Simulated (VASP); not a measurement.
# HfS (P-6m2) in VASP: single point with PBE

Aim: the single point of HfS with PBE.

Everything below comes from runs of VASP 6.6.1. Logs are shortened: lines on timing, memory, paths and dates and some standing lists are left out, and cuts for length are marked.

## Step 1: The crystal as given

The structure is hexagonal, space group P-6m2 (No. 187). Conventional cell: a = 3.385 Å, b = 3.385 Å, c = 3.429 Å, α = 90.00°, β = 90.00°, γ = 120.00°. Hf (site symmetry -6m2) has 6 S at 2.60 Å as nearest neighbours. S (site symmetry -6m2) has 6 Hf at 2.60 Å as nearest neighbours.

The cell comes from a database or a generator and needn't be the stable form of this composition.

## Step 2: Single point, PBE

INCAR

```
PREC     = Accurate       # precision mode
ENCUT    = 520            # plane-wave cutoff, eV
EDIFF    = 1E-7           # SCF threshold, eV
ISMEAR   = 1              # smearing method
SIGMA    = 0.01           # smearing width, eV
LREAL    = F              # projectors in reciprocal space
LASPH    = T              # aspherical terms in the spheres
NELM     = 100            # most SCF steps
ALGO     = Normal         # electronic algorithm
ISIF     = 2              # what is computed and relaxed
LWAVE    = F              # write WAVECAR
LCHARG   = T              # write CHGCAR
GGA      = PE             # functional
LELF     = T              # ELF
LVHAR    = T            
NBANDS   = 15             # bands
```

KPOINTS

```
regular mesh
0
Gamma
  8 8 7
```

POSCAR

```
HfS
1.0
    3.3851960000      0.0000000000      0.0000000000
   -1.6925980000      2.9316660000      0.0000000000
    0.0000000000      0.0000000000      3.4292360000
Hf S
1 1
Direct
    0.0000000000      0.0000000000      0.0000000000
    0.6666666667      0.3333333333      0.5000000000
```

Potentials or basis: VASP PAW PBE potentials, release 64 (Hf_pv, S).

Launch:

```
$ cat potpaw_PBE.64/Hf_pv/POTCAR potpaw_PBE.64/S/POTCAR > POTCAR
$ mpirun -np 1 vasp_std > vasp.out
```

OUTCAR:

```text
PREC = Accurate
   ENCUT = 520
   EDIFF = 1E-7
   ISMEAR = 1
   LREAL = F
   LASPH = T
   NELM = 100
   ISIF = 2
   GGA = PE

 ion  position               nearest neighbor table
   1  0.000  0.000  0.000-   2 2.60   2 2.60   2 2.60   2 2.60   2 2.60   2 2.60
   2  0.667  0.333  0.500-   1 2.60   1 2.60   1 2.60   1 2.60   1 2.60   1 2.60

  LATTYP: Found a hexagonal cell.
 ALAT       =     3.3851960000
 C/A-ratio  =     1.0130095864

  Lattice vectors:

 A1 = (   3.3851960000,   0.0000000000,   0.0000000000)
 A2 = (  -1.6925980000,   2.9316660000,   0.0000000000)
 A3 = (   0.0000000000,   0.0000000000,   3.4292360000)

Analysis of symmetry for initial positions (statically):
=====================================================================
 Subroutine PRICEL returns:
 Original cell was already a primitive cell.

 Routine SETGRP: Setting up the symmetry group for a
 hexagonal supercell.

 Subroutine GETGRP returns: Found 12 space group operations
 (whereof 12 operations were pure point group operations)
 out of a pool of 24 trial point group operations.

The static configuration has the point symmetry D_3h.

Analysis of symmetry for dynamics (positions and initial velocities):
=====================================================================
 Subroutine PRICEL returns:
 Original cell was already a primitive cell.

 Routine SETGRP: Setting up the symmetry group for a
 hexagonal supercell.

 Subroutine GETGRP returns: Found 12 space group operations
 (whereof 12 operations were pure point group operations)
 out of a pool of 24 trial point group operations.

The dynamic configuration has the point symmetry D_3h.

 Subroutine INISYM returns: Found 12 space group operations
 (whereof 12 operations are pure point group operations),
 and found     1 'primitive' translations

----------------------------------------------------------------------------------------

                                     Primitive cell

  volume of cell :      34.0326

  direct lattice vectors                    reciprocal lattice vectors
     3.385196000  0.000000000  0.000000000     0.295403870  0.170551488  0.000000000
    -1.692598000  2.931666000  0.000000000     0.000000000  0.341102977  0.000000000
     0.000000000  0.000000000  3.429236000     0.000000000  0.000000000  0.291610143

  length of vectors
     3.385196000  3.385196231  3.429236000     0.341103000  0.341102977  0.291610143

  position of ions in fractional coordinates (direct lattice)
     0.000000000  0.000000000  0.000000000
[... 91 lines left out ...]
   EMIN   =  10.00;   EMAX   =-10.00  energy-range for DOS
   EFERMI =   0.00;   METHOD = LEGACY
   ISMEAR =     1;   SIGMA  =   0.01  broadening in eV -4-tet -1-fermi 0-gaus
   EFERMI_NEDOS =   21; number of points for ismear=-14 and -15
   IALGO  =     38    algorithm
   IMIX   =      4    mixing-type and parameters
     AMIX     =   0.40;   BMIX     =  1.00
     AMIX_MAG =   1.60;   BMIX_MAG =  1.00
  volume/ion in A,a.u.               =      17.02       114.83
  Fermi-wavevector in a.u.,A,eV,Ry     =   1.272964  2.405554 22.047403  1.620438
  Thomas-Fermi vector in A             =   2.405814
   LORBIT       =      0    0 simple, 1 ext, 2 COOP (PROOUT), +10 PAW based schemes
   GGA     = PE    functional components
   LHFCALC =     F    Hartree Fock is set to
   AEXX    =    0.0000 exact exchange contribution
   IVDW    =     0    specifies the selected vdW correction
   LEPSILON=     F    determine dielectric tensor
   LRPA    =     F    only Hartree local field effects (RPA)
 non-spin polarized calculation
 Methfessel and Paxton  Order N= 1 SIGMA  =   0.01
  energy-cutoff  :      520.00
  volume of cell :       34.03
 maximum number of plane-waves:       931
 NGX is ok and might be reduce to    28
   NGX = 13   NGY = 13   NGZ = 13

 number of electron      16.0000003 magnetization

 Free energy of the ion-electron system (eV)
  ---------------------------------------------------
  ext. energy  EPLUGINS =         0.00000000
  ---------------------------------------------------
  free energy    TOTEN  =       -17.05964456 eV

  energy without entropy =      -17.05964456  energy(sigma->0) =      -17.05964456

 E-fermi :   8.1251     XC(G=0): -11.6419

 val. band max:        8.0528112012   @ k =   0.0000   0.0000   0.4286
 cond. band min:       8.1855841327   @ k =   0.0000   0.0000   0.2857
 fundamental gap:      0.1327729315
 Fermi energy:         8.1251097068

 k-point     1 :       0.0000    0.0000    0.0000
  band No.  band energies     occupation
      1     -23.3475      2.00000
      2     -23.0758      2.00000
      3     -23.0758      2.00000
      4      -8.2892      2.00000
      5       4.0118      2.00000
      6       4.0118      2.00000
      7       4.2031      2.00000
      8       4.9351      2.00000
      9       9.6108      0.00000
     10      10.6317      0.00000
     11      10.6317      0.00000
     12      11.0077      0.00000
     13      11.0077      0.00000
     14      15.7052      0.00000
[... 401 lines left out ...]
      2     -23.3737      2.00000
      3     -23.1335      2.00000
      4      -6.6533      2.00000
      5       0.7409      2.00000
      6       2.1077      2.00000
      7       3.4536      2.00000
      8       6.6978      2.00000
      9       9.5325      0.00000
     10      10.4374      0.00000
     11      11.8653      0.00000
     12      13.0597      0.00000
     13      14.0717      0.00000
     14      16.0525      0.00000
     15      17.9700      0.00000

 [... further k-points ...]

------------------------ aborting loop because EDIFF is reached ----------------------------------------

  FORCE on cell =-STRESS in cart. coord.  units (eV):
  Direction    XX          YY          ZZ          XY          YZ          ZX
  --------------------------------------------------------------------------------------
  -------------------------------------------------------------------------------------
  Total        0.3491831      0.3491832      0.3069732      0.0000000     -0.0000000      0.0000000
  in kB       16.4387247     16.4387277     14.4515816      0.0000000     -0.0000000      0.0000000
  external PRESSURE =      15.7763447 kB  Pullay stress =       0.0000000 kB

 VOLUME and BASIS-vectors are now :
 -----------------------------------------------------------------------------
  energy-cutoff  :      520.00
  volume of cell :       34.03
      direct lattice vectors                 reciprocal lattice vectors
     3.385196000  0.000000000  0.000000000     0.295403870  0.170551488  0.000000000
    -1.692598000  2.931666000  0.000000000     0.000000000  0.341102977  0.000000000
     0.000000000  0.000000000  3.429236000     0.000000000  0.000000000  0.291610143

 POSITION                                       TOTAL-FORCE (eV/Angst)
 -----------------------------------------------------------------------------------
      0.00000      0.00000      0.00000         0.000000     -0.000000      0.000000
      1.69260      0.97722      1.71462        -0.000000      0.000000      0.000000
 -----------------------------------------------------------------------------------
    total drift:                               -0.000000     -0.000001      0.000000

  FREE ENERGIE OF THE ION-ELECTRON SYSTEM (eV)
  ---------------------------------------------------
  free  energy   TOTEN  =       -17.0596445553 eV

  energy  without entropy=      -17.0596445553  energy(sigma->0) =      -17.05964456
```

OSZICAR:

```text
N       E                     dE             d eps       ncg     rms          rms(c)
DAV:   1     0.472869647395E+02    0.47287E+02   -0.79584E+03  1200   0.993E+02
DAV:   2    -0.152852375273E+02   -0.62572E+02   -0.58562E+02  1627   0.213E+02
DAV:   3    -0.176294213834E+02   -0.23442E+01   -0.23358E+01  1501   0.320E+01
DAV:   4    -0.176469549276E+02   -0.17534E-01   -0.17531E-01  1543   0.346E+00
DAV:   5    -0.176471654256E+02   -0.21050E-03   -0.21049E-03  1515   0.362E-01    0.461E+01
DAV:   6    -0.171133047083E+02    0.53386E+00   -0.64877E-01  1312   0.583E+00    0.305E+01
DAV:   7    -0.170834887162E+02    0.29816E-01   -0.38703E-01  1396   0.465E+00    0.256E+00
DAV:   8    -0.170596011848E+02    0.23888E-01   -0.65671E-02  1263   0.195E+00    0.618E-01
DAV:   9    -0.170596350215E+02   -0.33837E-04   -0.59269E-03  1494   0.564E-01    0.384E-01
DAV:  10    -0.170596401328E+02   -0.51113E-05   -0.10778E-04  1571   0.718E-02    0.702E-02
DAV:  11    -0.170596471333E+02   -0.70004E-05   -0.19732E-05  1501   0.329E-02    0.333E-02
DAV:  12    -0.170596445516E+02    0.25816E-05   -0.45332E-06  1417   0.171E-02    0.120E-02
DAV:  13    -0.170596445553E+02   -0.36582E-08   -0.68596E-07  1557   0.591E-03
   1 F= -.17059645E+02 E0= -.17059645E+02  d E =0.118991E-18
```

It took 22 s on 1 thread of AMD EPYC 7R13 (Zen 3), shared host; peak memory 0.14 GiB.

Results:

| Property | Result |
| --- | --- |
| Free energy | -17.0596 eV |
| Pressure | 1.6 GPa |
| Band gap on the k mesh | none (metal or under the smearing width) |

Levels at points of the mesh, in eV from the Fermi level:
| k point | band 4 | band 5 | band 6 | band 7 | band 8 | band 9 | band 10 | band 11 | band 12 | band 13 |
| --- | --- | --- | --- | --- | --- | --- | --- | --- | --- | --- |
| (0.00, 0.00, 0.00) | -16.41 | -4.11 | -4.11 | -3.92 | -3.19 | 1.49 | 2.51 | 2.51 | 2.88 | 2.88 |
| (0.50, 0.00, 0.00) | -14.69 | -8.23 | -5.16 | -3.85 | -2.61 | 1.47 | 3.41 | 3.49 | 4.12 | 4.16 |
